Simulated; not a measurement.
**SrGaGeH: energy and pressure over a range of volumes**

One table from this session's results is given with a row withheld; the runs are named, their logs left out.

Computed with an electronic-structure code (DFT PBEsol, scalar-relativistic, unless a step's input says otherwise).

## The starting structure

It takes space group P3m1 (No. 156, trigonal). Conventional cell: a = 4.222 Å, b = 4.222 Å, c = 4.969 Å, α = 90.00°, β = 90.00°, γ = 120.00°. Around Sr (site symmetry 3m) lie 3 H at 2.48 Å. Ga (site symmetry 3m) has 1 H at 1.72 Å in its first shell of neighbours. Ge (site symmetry 3m) is surrounded by 3 Ga at 2.51 Å. H (site symmetry 3m) has 1 Ga at 1.72 Å and 3 Sr at 2.48 Å in its first shell of neighbours.

As a file:

```cif
data_structure
_symmetry_space_group_name_H-M 'P 1'
_symmetry_Int_Tables_number 1
_cell_length_a 4.2221
_cell_length_b 4.2221
_cell_length_c 4.9691
_cell_angle_alpha 90.000
_cell_angle_beta 90.000
_cell_angle_gamma 120.000
_cell_volume 76.71
loop_
_atom_site_label
_atom_site_type_symbol
_atom_site_fract_x
_atom_site_fract_y
_atom_site_fract_z
_atom_site_occupancy
Sr1 Sr 0.00000 0.00000 0.00000 1
Ga1 Ga 0.66667 0.33333 0.55850 1
Ge1 Ge 0.33333 0.66667 0.44020 1
H1 H 0.66667 0.33333 0.90560 1
```

Atoms are numbered in the order of the input: Sr1, Ga2, Ge3, H4.

Set-up of the first run:

input.yaml reads:

```yaml
crystal:
  lattice:
    - [4.1359122668, 0.0, 0.0]
    - [-2.0679561334, 3.5818050909, 0.0]
    - [0.0, 0.0, 4.8676613328]
  atoms:
    - { symbol: Sr, position: [0.0, 0.0, 0.0] }
    - { symbol: Ga, position: [0.6666666667, 0.3333333333, 0.5585] }
    - { symbol: Ge, position: [0.3333333333, 0.6666666667, 0.4402] }
    - { symbol: H, position: [0.6666666667, 0.3333333333, 0.9056] }
kpoints:
  mp_grid: { grid: [8, 8, 6] }
  band_path:
    path:
      - [0.0, 0.0, 0.0]
      - [0.5, 0.0, 0.0]
      - [0.3333333333, 0.3333333333, 0.0]
      - [0.0, 0.0, 0.0]
      - [0.0, 0.0, 0.5]
      - [0.5, 0.0, 0.5]
      - [0.3333333333, 0.3333333333, 0.5]
      - [0.0, 0.0, 0.5]
      - [0.5, 0.0, 0.5]
    npoints: 5
scf:
  occupations: { method: fermi_dirac, width: 0.03 }
hamiltonian:
  xc: pbesol
  pseudopotentials: { kind: all_electron, lapw: { basis_error: 0.001 } }
output:
  forces: true
  stress: true
  eigenvalues: true
```

Run with:

```
$ dft run input.yaml --threads 1 --pin off --max-ram 4096MiB --backend cpu --events-out ev --progress --plain --runs-dir out
```

Among the steps run: Volume × 0.94, LAPW; Volume × 0.94, PAW; Volume × 0.94, crystal datasets; Volume × 0.98, LAPW; Volume × 0.98, PAW; Volume × 0.98, crystal datasets; Volume × 1.01, LAPW; Volume × 1.01, PAW; Volume × 1.01, crystal datasets; Volume × 1.04, LAPW; Volume × 1.04, PAW; Volume × 1.04, crystal datasets.

One of the session's tables, all rows but one given; the rest of the session is left out.

| method | volume (Å³/atom) | gap on the k mesh (eV) | largest force (eV/Å) |
| --- | --- | --- | --- |
| LAPW | 18.027 | ? | ? |
| LAPW | 18.795 | 0.47 | 0.197 |
| LAPW | 19.370 | 0.36 | 0.123 |
| LAPW | 19.945 | 0.19 | 0.057 |
| PAW | 18.027 | 0.46 | 0.313 |
| PAW | 18.795 | 0.47 | 0.199 |
| PAW | 19.370 | 0.36 | 0.125 |
| PAW | 19.945 | 0.19 | 0.059 |
| crystal datasets | 18.027 | 0.46 | 0.311 |
| crystal datasets | 18.795 | 0.47 | 0.198 |
| crystal datasets | 19.370 | 0.36 | 0.123 |
| crystal datasets | 19.945 | 0.19 | 0.058 |

Estimate the missing values for LAPW, 18.027.

As computed: gap on the k mesh (eV): 0.46; largest force (eV/Å): 0.310.

Caveats from the session: Warnings in the runs' records: gradients without spin orbit, crystal datasets made.

Run times: 12 timed runs behind this (inputs of 4 atoms) took 20 s to 3.9 min of wall time each (median 73 s), on one thread of Intel Xeon at 2.5 GHz (Skylake/Cascade Lake). The hosts were shared, so the times are rough. The program was a development build.
